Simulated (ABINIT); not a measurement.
# Ag (Im-3m) in ABINIT: equation of state

Aim: energy against volume of Ag in PBEsol, for its equilibrium volume and stiffness.

All numbers are computed with ABINIT 10.8.3 (patched build); they aren't measurements. Logs are shortened: lines on timing, memory, paths and dates and some standing lists are left out, and cuts for length are marked. The log counts tension as positive stress, the text compression.

## (1) The crystal as given

Symmetry: Im-3m, No. 229, cubic system. Conventional cell: a = 3.311 Å, b = 3.311 Å, c = 3.311 Å, α = 90.00°, β = 90.00°, γ = 90.00°. Ag (site symmetry m-3m) is surrounded by 8 Ag at 2.87 Å.

This isn't the form of Ag at room conditions, which is fcc.

## (2) Equation of state, PBEsol

Input file run.abi:

```
ndtset 7
getwfk -1
scalecart1 3*0.9795861087
scalecart2 3*0.9864848297
scalecart3 3*0.9932883884
scalecart4 3*1.0000000000
scalecart5 3*1.0066227096
scalecart6 3*1.0131594038
scalecart7 3*1.0196128224

pp_dirpath "./"
pseudos "Ag.upf"

acell 3*1.0
rprim
    -3.1287326171     3.1287326171     3.1287326171
     3.1287326171    -3.1287326171     3.1287326171
     3.1287326171     3.1287326171    -3.1287326171
ntypat 1
znucl 47
natom 1
typat 1
xred
     0.0000000000     0.0000000000     0.0000000000

ecut 41.0

kptopt 1
ngkpt 11 11 11
nshiftk 1
shiftk 0.0 0.0 0.0

ixc -116133

nband 14
occopt 3
tsmear 0.05 eV

nstep 100
tolvrs 1.0e-10

iomode 3
prtwf 1
prtden 0
prteig 0
prtebands 0
enunit 2
```

Potentials or basis: PseudoDojo NC SR PBEsol v0.4.1 standard.

Started as:

```console
abinit run.abi > log 2>&1
```

run.abo:

```text
.Version 10.8.3 of ABINIT
 DATASET    1 : space group Im -3 m (#229); Bravais cI (body-center cubic)
================================================================================
 Values of the parameters that define the memory need for DATASET  1.
     intxc =       0    ionmov =       0      iscf =       7    lmnmax =       6
     lnmax =       6     mgfft =      32  mpssoang =       3    mqgrid =    3001
     natom =       1  nloc_mem =       1    nspden =       1   nspinor =       1
    nsppol =       1      nsym =      48    n1xccc =    2501    ntypat =       1
    occopt =       3   xclevel =       2
       mpw =        1460          nfft =       32768          nkpt =          56
================================================================================
================================================================================
[... 61 lines left out ...]
 DATASET    7 : space group Im -3 m (#229); Bravais cI (body-center cubic)
================================================================================
 Values of the parameters that define the memory need for DATASET  7.
     intxc =       0    ionmov =       0      iscf =       7    lmnmax =       6
     lnmax =       6     mgfft =      32  mpssoang =       3    mqgrid =    3001
     natom =       1  nloc_mem =       1    nspden =       1   nspinor =       1
    nsppol =       1      nsym =      48    n1xccc =    2501    ntypat =       1
    occopt =       3   xclevel =       2
       mpw =        1646          nfft =       32768          nkpt =          56
================================================================================
================================================================================

--------------------------------------------------------------------------------
------------- Echo of variables that govern the present computation ------------
--------------------------------------------------------------------------------
 -outvars: echo values of preprocessed input variables --------
            acell      1.0000000000E+00  1.0000000000E+00  1.0000000000E+00 Bohr
              amu      1.07868200E+02
             ecut      4.10000000E+01 Hartree
           enunit           2
           getwfk          -1
                       outvar_i_n : Printing only first  50 k-points.
              ixc     -116133
           jdtset        1    2    3    4    5    6    7
                       outvar_i_n : Printing only first  50 k-points.
         kptrlatt       11    0    0      0   11    0      0    0   11
          kptrlen1     5.83934830E+01
          kptrlen2     5.88047182E+01
          kptrlen3     5.92102808E+01
          kptrlen4     5.96103624E+01
[... 30 lines left out ...]
                       3.1494533046E+00  3.1494533046E+00 -3.1494533046E+00
            rprim6    -3.1699048730E+00  3.1699048730E+00  3.1699048730E+00
                       3.1699048730E+00 -3.1699048730E+00  3.1699048730E+00
                       3.1699048730E+00  3.1699048730E+00 -3.1699048730E+00
            rprim7    -3.1900958943E+00  3.1900958943E+00  3.1900958943E+00
                       3.1900958943E+00 -3.1900958943E+00  3.1900958943E+00
                       3.1900958943E+00  3.1900958943E+00 -3.1900958943E+00
          spgroup         229
           tolvrs      1.00000000E-10
           tsmear      1.83746611E-03 Hartree
            typat      1
                       outvars : Printing only first  50 k-points.
            znucl       47.00000

================================================================================

 chkinp: Checking input parameters for consistency, jdtset=   1.

 chkinp: Checking input parameters for consistency, jdtset=   2.
[... 29 lines left out ...]
 getcut: wavevector=  0.0000  0.0000  0.0000  ngfft=  32  32  32
         ecut(hartree)=     41.000   => boxcut(ratio)=   2.09336

--- Pseudopotential description ------------------------------------------------
- pspini: atom type   1  psp file is ./Ag.upf
12 -116133 2 -1 1538                          pspcod,pspxc,lmax,lloc,mmax
     nproj     2     2     2

   5.25270417E+02                                ecore*ucvol(ha*bohr**3)
--------------------------------------------------------------------------------

================================================================================

--- !BeginCycle
iteration_state: {dtset: 1, }
solver: {iscf: 7, nstep: 100, nline: 4, wfoptalg: 0, }
tolerances: {tolvrs: 1.00E-10, }
...
[... 990 lines left out ...]
-Cartesian components of stress tensor (GPa)         [Pressure= -1.0981E+01 GPa]
- sigma(1 1)=  1.09811365E+01  sigma(3 2)=  0.00000000E+00
- sigma(2 2)=  1.09811365E+01  sigma(3 1)=  0.00000000E+00
- sigma(3 3)=  1.09811365E+01  sigma(2 1)=  0.00000000E+00

== END DATASET(S) ==============================================================
================================================================================

 -outvars: echo values of variables after computation  --------
            acell      1.0000000000E+00  1.0000000000E+00  1.0000000000E+00 Bohr
           etotal1    -1.5489714098E+02
           etotal2    -1.5489690120E+02
           etotal3    -1.5489649843E+02
           etotal4    -1.5489595381E+02
           etotal5    -1.5489528791E+02
           etotal6    -1.5489451725E+02
           etotal7    -1.5489365703E+02
            fcart1    -0.0000000000E+00 -0.0000000000E+00 -0.0000000000E+00
            fcart2    -0.0000000000E+00 -0.0000000000E+00 -0.0000000000E+00
            fcart3    -0.0000000000E+00 -0.0000000000E+00 -0.0000000000E+00
            fcart4    -0.0000000000E+00 -0.0000000000E+00 -0.0000000000E+00
            fcart5    -0.0000000000E+00 -0.0000000000E+00 -0.0000000000E+00
            fcart6    -0.0000000000E+00 -0.0000000000E+00 -0.0000000000E+00
            fcart7    -0.0000000000E+00 -0.0000000000E+00 -0.0000000000E+00
            rprim1    -3.0648630095E+00  3.0648630095E+00  3.0648630095E+00
                       3.0648630095E+00 -3.0648630095E+00  3.0648630095E+00
                       3.0648630095E+00  3.0648630095E+00 -3.0648630095E+00
[... 17 lines left out ...]
                       3.1900958943E+00  3.1900958943E+00 -3.1900958943E+00
           strten1     6.7855095204E-05  6.7855095204E-05  6.7855095204E-05
                       0.0000000000E+00  0.0000000000E+00  0.0000000000E+00
           strten2     1.3916634034E-04  1.3916634034E-04  1.3916634034E-04
                       0.0000000000E+00  0.0000000000E+00  0.0000000000E+00
           strten3     2.0094432209E-04  2.0094432209E-04  2.0094432209E-04
                       0.0000000000E+00  0.0000000000E+00  0.0000000000E+00
           strten4     2.5434088529E-04  2.5434088529E-04  2.5434088529E-04
                       0.0000000000E+00  0.0000000000E+00  0.0000000000E+00
           strten5     3.0023169651E-04  3.0023169651E-04  3.0023169651E-04
                       0.0000000000E+00  0.0000000000E+00  0.0000000000E+00
           strten6     3.3964587641E-04  3.3964587641E-04  3.3964587641E-04
                       0.0000000000E+00  0.0000000000E+00  0.0000000000E+00
           strten7     3.7324124292E-04  3.7324124292E-04  3.7324124292E-04
                       0.0000000000E+00  0.0000000000E+00  0.0000000000E+00
 Calculation completed.
```

Run time: 2.3 min. Hardware: 1 thread of Arm Neoverse V2, shared host; peak memory 0.11 GiB.

Results:

```
Equilibrium volume : 16.79 Å³/atom (rough: see the caveat)
Bulk modulus       : 117 GPa (rough)
```

Energy against volume, from the lowest point:
| volume (Å³/atom) | energy (meV/atom) |
| --- | --- |
| 17.065 | 0.00 |
| 17.428 | 6.52 |
| 17.791 | 17.48 |
| 18.154 | 32.30 |
| 18.517 | 50.42 |
| 18.880 | 71.40 |
| 19.243 | 94.80 |

Caveat: pressures at fixed basis lie under the slope of the energies; the minimum lies near or beyond the end of the volumes run.
